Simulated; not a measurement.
# TiNi (P-1): further runs, part 2 of 2

## Step 4: Relaxation of cell and atoms, PBEsol, collinear spin, ferromagnetic start

The input, input.yaml:

```yaml
crystal:
  lattice:
    - [2.799886, 0.0, 0.0]
    - [-0.001309, 4.1710899291, 0.0]
    - [-0.451859, -0.0090649934, 4.6490631623]
  atoms:
    - { symbol: Ni, position: [0.020959, 0.24946, 0.178047], spin: 1.0 }
    - { symbol: Ni, position: [0.979041, 0.75054, 0.821953], spin: 1.0 }
    - { symbol: Ti, position: [0.564608, 0.749553, 0.288322], spin: 1.0 }
    - { symbol: Ti, position: [0.435392, 0.250447, 0.711678], spin: 1.0 }
hamiltonian:
  xc: pbesol
  pseudopotentials: { kind: paw }
magnetization:
  spin_polarized: true
kpoints:
  mp_grid: { grid: [10, 7, 6] }
scf:
  occupations: { method: fermi_dirac, width: 0.05 }
output:
  forces: true
  stress: true
  eigenvalues: true
  write_density: true
  write_potential: true
  elf: true
  volumetric_format: npy
relax:
  f_tol: 0.01
  max_steps: 40
  cell: { stress_tol: 0.05 }
```

Potentials or basis: built-in PAW.

Command:

```sh
$ dft run input.yaml --threads 2 --pin off --max-ram 5632MiB --backend cpu --events-out ev --progress --plain --runs-dir out
```

The program printed:

```text
Warning: RAYON_NUM_THREADS=2 ignored (pool sized by the plan → 2); use --threads N
Engine: dft, aarch64-unknown-linux-gnu
Pseudopotentials: kind: paw
Pseudopotential: Ni, paw, valence charge 18, recommended cutoff 420 eV (normal), Ni.paw
Pseudopotential: Ti, paw, valence charge 12, recommended cutoff 420 eV (normal), Ti.paw
Functional definition: PBEsol
  exchange = pbesol_x
  correlation = pbesol_c
Crystal: 4 atoms, lattice volume = 54.294 Å³
Basis set: ecut = 420 eV, 1061 PW (Γ), exchange–correlation on 40×60×64 points (8 copies of the dense FFT grid, shifted against one another)
Bands: 39, of which v1, the nominal top of the filled ones, is band 30 counted from 1 (29 counted from 0)
Symmetry: 2 space group operations
Space group: P-1 (ITA 2), of the structure as read, at distance tolerance 3.8e-5 Å
Magnetic group: BNS 2.4 (UNI 4), of the structure as read, at distance tolerance 3.8e-5 Å
k-points: 212 of 420
Non-local potential: Ni, projectors of the file, l = 0: 3, l = 1: 2, l = 2: 3, l = 3: 1
Non-local potential: Ti, projectors of the file, l = 0: 3, l = 1: 2, l = 2: 3, l = 3: 1
PAW form: soft (Blöchl's): semilocal exchange-correlation on the pseudo side does not see the compensation charge
PAW frozen core: Ni, regenerated for the run's functional, and the local potential with it (the file was generated under x = pbe(κ = 0.804, μ = 0.2195149727645171), c = pbe(β = 0.06672455060314922))
PAW frozen core: Ti, regenerated for the run's functional, and the local potential with it (the file was generated under x = pbe(κ = 0.804, μ = 0.2195149727645171), c = pbe(β = 0.06672455060314922))
PAW one-centre angular grid: Ni, 590 points (default); XC on 64 Gauss nodes
PAW one-centre angular grid: Ti, 590 points (default); XC on 64 Gauss nodes
Initial density: superposition of atomic densities (chi_scale 0.1, normalization cell)
Starting moments: Σ|m| = 4 μB on 4 of 4 sites
Initial wavefunctions: pseudopotential atomic-orbital guess
Functional: x = pbesol(κ = 0.804, μ = 0.12345679012345678), c = pbesol(β = 0.046)
SCF iter   1: F=—  HF=-16557.981179 eV  |F-HF|=—  |Δ(HF+E_count)|=         —  Δρ=8.32e-2 (↑8.32e-2 ↓3.16e-2)  dr2=3.19e0  dr2_m=1.07e0  M=1.832 μB ∫|m|=1.850 μB  β_m=0.30  ethr=3.10e-3  ⟨swp⟩=4.1  Hψ=50433  notcnv=0  defer=1
Mixer restart at iter 1: flushing history
preconditioner: auto → Kerker (q_TF=auto, 2.774 Å⁻¹)  [metal: Δε(μ)=0.002 eV  Ē_g=5.058 eV  σ=0.050 eV  W_gap=0.01  n_scr=20 (ndim 8)  ℏωp=26.7 eV  f_vac=0.000  D(μ)=3.65/eV (n_scr^D=40)]
spin=Collinear: Kerker preconditioning applied to the charge; magnetization (m = ρ↑ − ρ↓) channel mixes plain (no charge-response kernel on spin).
SCF iter   2: F=—  HF=-16557.211369 eV  |F-HF|=—  |Δ(HF+E_count)|=   7.70e-1  Δρ=4.77e-2 (↑4.77e-2 ↓4.47e-2)  dr2=1.91e0  dr2_m=7.45e-1  M=1.621 μB ∫|m|=1.637 μB  β_m=0.47  ethr=3.10e-3  ⟨swp⟩=2.1  Hψ=27564  notcnv=0  defer=515
SCF iter   3: F=—  HF=-16558.242077 eV  |F-HF|=—  |Δ(HF+E_count)|=    1.03e0  Δρ=3.42e-2 (↑3.00e-2 ↓3.42e-2)  dr2=7.05e-1  dr2_m=4.22e-1  M=1.361 μB ∫|m|=1.378 μB  β_m=0.74  ethr=3.10e-3  ⟨swp⟩=2.7  Hψ=26222  notcnv=0  defer=515
SCF iter   4: F=—  HF=-16559.332824 eV  |F-HF|=—  |Δ(HF+E_count)|=    1.09e0  Δρ=3.06e-2 (↑5.58e-3 ↓3.06e-2)  dr2=4.74e-1  dr2_m=1.18e-1  M=0.712 μB ∫|m|=0.734 μB  β_m=0.87  ethr=1.18e-3  ⟨swp⟩=2.1  Hψ=26403  notcnv=0  defer=509
SCF iter   5: F=—  HF=-16559.308549 eV  |F-HF|=—  |Δ(HF+E_count)|=   2.43e-2  Δρ=1.87e-2 (↑1.87e-2 ↓1.30e-2)  dr2=3.98e-1  dr2_m=5.62e-3  M=0.282 μB ∫|m|=0.300 μB  β_m=0.93  ethr=7.90e-4  ⟨swp⟩=2.8  Hψ=27121  notcnv=0  defer=509
SCF iter   6: F=—  HF=-16559.391363 eV  |F-HF|=—  |Δ(HF+E_count)|=   8.28e-2  Δρ=1.69e-2 (↑1.69e-2 ↓1.30e-2)  dr2=3.26e-1  dr2_m=2.62e-3  M=0.222 μB ∫|m|=0.231 μB  β_m=0.88  ethr=6.63e-4  ⟨swp⟩=2.0  Hψ=22572  notcnv=0  defer=520
SCF iter   7: F=—  HF=-16559.345851 eV  |F-HF|=—  |Δ(HF+E_count)|=         —  Δρ=2.01e-3 (↑1.93e-3 ↓2.01e-3)  dr2=1.76e-3  dr2_m=1.42e-3  M=0.095 μB ∫|m|=0.102 μB  β_m=0.88  ethr=5.43e-4  ⟨swp⟩=2.0  Hψ=24935  notcnv=0  defer=520
Mixer restart at iter 7: flushing history
[... 327 lines left out ...]
SCF converged after 10 iterations
Magnetization: -0.0000 μB (30.0000 up, 30.0000 down)
Absolute magnetization: 0.0000 μB (∫|ρ↑−ρ↓|, with the PAW one-centre terms)
Spin contamination: 0.0000 ħ² per cell (⟨S²⟩ above its minimum at these occupations)
Per-site moments (μB) at R_I (Å): [(-2.8244680825549378e-11, 1.0330948197821594), (-2.8244434115540182e-11, 1.0330948197821597), (-5.1682933218583055e-11, 1.0330948197821594), (-5.168274444068349e-11, 1.0330948197821597)]
Free energy (F): -16559.417507 eV
Harris-Foulkes:  -16559.417507 eV  (|F-HF|=3.64e-12)
Internal energy: -16559.396606 eV  (E = F + TS)
E sigma→0 (E₀):  -16559.407056 eV
Entropy (-TS):   -0.020901 eV (-5.225 meV/atom)
Fermi energy:    16.326517 eV
--- Per-component energies (eV) ---
  E_band       = -897.412728
  E_kinetic    = 1115.006977
  E_local      = -9406.614378  (includes V_loc(G=0)·N_el)
  E_nonlocal   = 1282.245800
  E_hartree    = 3978.072619
  E_xc         = -365.680165
  E_vxc        = -466.080277  (∫ρ·V_xc dr)
  E_paw        = -5229.114965  (= ΣΔE_a)
  E_vpaw       = -1378.117286  (= ΣTr[D̂ρ^β])
  E_aug_tail   = 0.001159  (compensation charges beyond the density's cutoff)
  E_ewald      = -7933.986999
  E_core_change = 0.673346  (= ΣΔE_core)
  E_smearing   = -0.020901  (= −TS)
  E_closure    = -0.000000  (closes the sum)
  Σ components = -16559.417507   (vs F -16559.417507, Δ=0.00e0)
--- Forces (eV/Å), atoms counted from 1 ---
  atom   1  Ni    -0.00009511    -0.00032274     0.00099927
  atom   2  Ni     0.00009511     0.00032274    -0.00099927
  atom   3  Ti    -0.00144029    -0.00155533     0.00187978
  atom   4  Ti     0.00144029     0.00155533    -0.00187978
  max |Σ_I F_I| component: 0.00e0 eV/Å
--- Stress (GPa, compression-positive) ---
       -0.001603       0.001237      -0.019257
        0.001237      -0.003616       0.011645
       -0.019257       0.011645      -0.003283
  P = ⅓ Tr σ = -0.0028 GPa (-0.028 kbar)
--- Band table (eV; the first three rows and the last of 424) ---
  k-point 0 ↑: bands = ["-87.0281", "-87.0192", "-47.6366", "-47.5808", "-47.5779", "-47.5464", "-47.4981", "-47.4895", "-40.4081", "-40.3673", "-16.8466", "-16.8106", "-16.6997", "-16.6279", "-16.5900", "-16.5560", "8.5080", "12.0865", "12.4445", "12.4979", "12.6976", "13.6814", "14.0032", "14.2182", "14.2274", "14.4464", "14.6023", "14.6316", "15.7000", "16.4495", "16.8041", "16.8628", "17.9086", "18.1278", "18.3759", "18.7403", "18.7744", "19.1682", "19.2784"]
  k-point 1 ↑: bands = ["-87.0281", "-87.0192", "-47.6366", "-47.5809", "-47.5779", "-47.5467", "-47.4981", "-47.4895", "-40.4058", "-40.3689", "-16.8403", "-16.8013", "-16.7064", "-16.6415", "-16.5915", "-16.5542", "8.7262", "12.1101", "12.2829", "12.5955", "12.6412", "13.6509", "13.8464", "14.1508", "14.2585", "14.4438", "14.5296", "14.6026", "15.6497", "16.4225", "16.7529", "16.9104", "17.3638", "18.2271", "18.5251", "18.7595", "18.7604", "19.2432", "19.6731"]
  k-point 2 ↑: bands = ["-87.0281", "-87.0192", "-47.6365", "-47.5810", "-47.5777", "-47.5474", "-47.4981", "-47.4894", "-40.4005", "-40.3729", "-16.8251", "-16.7754", "-16.7220", "-16.6758", "-16.5942", "-16.5509", "9.3325", "11.4706", "12.3570", "12.6350", "12.8459", "13.5650", "13.5977", "14.0029", "14.2478", "14.3144", "14.4794", "14.5526", "15.5825", "16.4185", "16.5108", "17.0071", "17.0811", "18.1643", "18.4031", "18.8074", "18.8539", "19.2114", "21.0365"]
  k-point 211 ↓: bands = ["-87.0232", "-87.0212", "-47.6225", "-47.6133", "-47.5513", "-47.5475", "-47.5171", "-47.5148", "-40.3409", "-40.3380", "-16.9846", "-16.9812", "-16.7438", "-16.7321", "-16.6747", "-16.6584", "12.0172", "12.2489", "12.7734", "12.8276", "13.3749", "13.4613", "13.7758", "13.8209", "14.1819", "14.3950", "15.3373", "15.5175", "15.5638", "15.7282", "16.4375", "16.8440", "17.0393", "17.2407", "18.7249", "19.0206", "19.3002", "19.6322", "21.1112"]
--- Relaxed structure (16 steps of the walk, 14 accepted, 2 SCFs on fresh bases) ---
  F+E_penalty+E_count = -16559.41750688 eV   max|allowed force component| = 1.880e-3 eV/Å   (the final SCF, on the basis selected at the relaxed cell)
  cell:  # Å, volume = 53.1219 Å³
    - [2.868795070445872, 0.0005608465940125711, -0.23436467641941716]
    - [-0.0005057031490417019, 3.9792383651655863, 0.0035761258787265497]
    - [-0.8521318866172216, -0.0048747614884112325, 4.723051613899478]
  atoms:
    - { symbol: Ni, position: [0.07469697127358663, 0.25002458638222164, 0.16955979930468254] }
    - { symbol: Ni, position: [0.9253030287264132, 0.7499754136177782, 0.8304402006953175] }
    - { symbol: Ti, position: [0.63079769889135, 0.7500495550716686, 0.2862377019754762] }
    - { symbol: Ti, position: [0.36920230110865015, 0.2499504449283314, 0.7137622980245237] }
```

Run time: 9.7 min. Hardware: 2 threads of Arm Neoverse V2, shared host; peak memory 0.87 GiB.

Results:

| Item | Value |
| --- | --- |
| Free energy | -16559.4175 eV |
| Relaxed volume | 13.28 Å³/atom |
| Relaxed cell | a = 2.878 Å, b = 3.979 Å, c = 4.799 Å, α = 90.01°, β = 104.90°, γ = 90.00° |
| Space group after relaxing (to 0.05 Å) | P2_1/m (No. 11) |
| Energy gained by relaxing | 17.9 meV/atom |
| Ionic steps | 16 |
| Pressure after relaxing | 0.0 GPa |
| Band gap on the k mesh | none (metal or under the smearing width) |
| Net moment | 0.00 μB per cell |
| Absolute moment | 0.00 μB per cell |

Forces in eV/Å, atoms in the order of the input:
```
Ni   0.000  0.000  0.001
Ni   0.000  0.000 -0.001
Ti  -0.001 -0.002  0.002
Ti   0.001  0.002 -0.002
```

The path:
```csv
step,energy change (eV),largest force (eV/Å),volume (Å³)
1,0.0000,0.2558,54.29
2,-0.0457,0.1031,52.26
3,-0.0482,0.0546,52.28
4,-0.0535,0.0278,52.45
5,-0.0616,0.1393,52.90
6,-0.0679,0.0305,52.96
7,-0.0686,0.0186,53.05
8,-0.0687,0.0040,53.04
9,-0.0688,0.0019,53.03
10,-0.0688,0.0061,53.02
11,-0.0706,0.0061,53.02
12,-0.0713,0.0039,53.10
13,-0.0714,0.0022,53.11
14,-0.0715,0.0011,53.12
15,-0.0715,0.0028,53.12
16,-0.0716,0.0028,53.12
```

Final structure:
```cif
data_structure
_symmetry_space_group_name_H-M 'P 1'
_symmetry_Int_Tables_number 1
_cell_length_a 2.8784
_cell_length_b 3.9792
_cell_length_c 4.7993
_cell_angle_alpha 90.006
_cell_angle_beta 104.898
_cell_angle_gamma 90.000
_cell_volume 53.12
loop_
_atom_site_label
_atom_site_type_symbol
_atom_site_fract_x
_atom_site_fract_y
_atom_site_fract_z
_atom_site_occupancy
Ni1 Ni 0.07470 0.25002 0.16956 1
Ni2 Ni 0.92530 0.74998 0.83044 1
Ti1 Ti 0.63080 0.75005 0.28624 1
Ti2 Ti 0.36920 0.24995 0.71376 1
```

Levels at points of the mesh, in eV from the Fermi level:
Spin up:
| k point | band 27 | band 28 | band 29 | band 30 | band 31 | band 32 | band 33 | band 34 |
| --- | --- | --- | --- | --- | --- | --- | --- | --- |
| (0.00, 0.00, 0.00) | -1.72 | -1.69 | -0.63 | 0.12 | 0.48 | 0.54 | 1.58 | 1.80 |
| (0.00, 0.00, -0.50) | -1.85 | -1.80 | -0.78 | 0.05 | 0.11 | 0.72 | 0.73 | 1.61 |
| (-0.50, 0.00, 0.00) | -1.41 | -1.33 | -1.08 | -0.53 | 0.13 | 0.67 | 0.98 | 1.34 |
| (-0.50, 0.00, -0.50) | -1.40 | -1.33 | -0.98 | -0.48 | 0.39 | 0.62 | 0.76 | 1.64 |
Spin down:
| k point | band 27 | band 28 | band 29 | band 30 | band 31 | band 32 | band 33 | band 34 |
| --- | --- | --- | --- | --- | --- | --- | --- | --- |
| (0.00, 0.00, 0.00) | -1.72 | -1.69 | -0.63 | 0.12 | 0.48 | 0.54 | 1.58 | 1.80 |
| (0.00, 0.00, -0.50) | -1.85 | -1.80 | -0.78 | 0.05 | 0.11 | 0.72 | 0.73 | 1.61 |
| (-0.50, 0.00, 0.00) | -1.41 | -1.33 | -1.08 | -0.53 | 0.13 | 0.67 | 0.98 | 1.34 |
| (-0.50, 0.00, -0.50) | -1.40 | -1.33 | -0.98 | -0.48 | 0.39 | 0.62 | 0.76 | 1.64 |

Caveat: the plane-wave basis is chosen anew once the cell has moved, so the energies of steps on either side of that aren't comparable; the PAW data sets come from PBE, with cores solved anew for the run's functional, which leaves a small shift of forces and pressure; the starting moments weren't kept.

## Step 5: Overview

```tsv
level	gap on the mesh (eV)	pressure (GPa)	moment (μB)	relaxed volume (Å³/atom)
LDA	none	0.0	0.00	12.84
PBE	none	0.0	0.00	13.84
PBEsol	none	0.0	0.00	13.28
```

Alike in all rows: task relaxation of cell and atoms; potentials or basis built-in PAW; spin collinear, ferromagnetic start; cell relaxed; k mesh 10 × 7 × 6; cutoff (eV) 420; smearing fermi-dirac 0.05 eV.

Caveats: the plane-wave basis is chosen anew once the cell has moved, so the energies of steps on either side of that aren't comparable; the starting moments weren't kept; the PAW data sets come from PBE, with cores solved anew for the run's functional, which leaves a small shift of forces and pressure (some runs).

Absolute energies hang on the potentials; compare differences alone.
